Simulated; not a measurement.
## AgI: stiffness from a series of strains

```xyz
4
Lattice="4.5800 0.0000 0.0000 0.0000 4.5800 0.0000 0.0000 0.0000 6.0000" Properties=species:S:1:pos:R:3 pbc="T T T"
Ag    0.0000    0.0000    0.0000
Ag    2.2900    2.2900    0.0000
I     2.2900    0.0000    1.8000
I     0.0000    2.2900    4.2000
```

Atom numbers follow the list: Ag1, Ag2, I3, I4.

The geometry is COD entry 1509387, unchecked; take it as a test cell.

No spin–orbit coupling, which matters for the heavy atoms here.

These are results of an electronic-structure code, DFT, LDA, all-electron LAPW, scalar-relativistic, not measurements.

Numerical set-up: a Γ-centred 6×6×5 k mesh, Fermi–Dirac smearing of 0.02 eV, basis error target 1 meV/atom, no spin polarisation.

The strain is applied along the Cartesian axes of the cell as listed (the other components stay zero). Fractional coordinates are held (clamped ions).

σ is the change of stress from the unstrained cell, whose pressure is -4.03 GPa (positive in compression); in σ tension is positive, so slopes are stress–strain coefficients at that pressure.

Only quantities that a quadratic follows smoothly over the whole series are listed; rougher ones are left out.

```tsv
εzz	σzz (GPa)	σxx (GPa)
-0.0200	-0.79	-0.53
-0.0100	-0.39	-0.25
0.0000	0.00	0.00
0.0200	0.73	0.45
```

Q: Fit the series and read off the stiffness at zero strain.

A: Least-squares fits y = p0 + p1 x + p2 x² to the rows give σzz (GPa): p1 = 38, p2 = -73; σxx (GPa): p1 = 24.5, p2 = -100. So C33 = 38 GPa and C13 = 24 GPa, for these axes.

Q: One run, at εzz = 0.0100, is withheld. Predict its row.

A: The fits give 0.37, 0.24; the run gave 0.37, 0.23.

Time and hardware: 5 timed runs behind this (inputs of 4 atoms) took 54 s to 1.9 min of wall time each (median 58 s), on one thread of Arm Neoverse V1 or Intel Xeon Platinum 8259CL (Skylake/Cascade Lake). Launch command: `dft run input.yaml --threads 1 --pin off --max-ram 4096MiB --backend cpu --events-out ev --progress --plain --runs-dir out`. The hosts were shared, and the program was a development build.
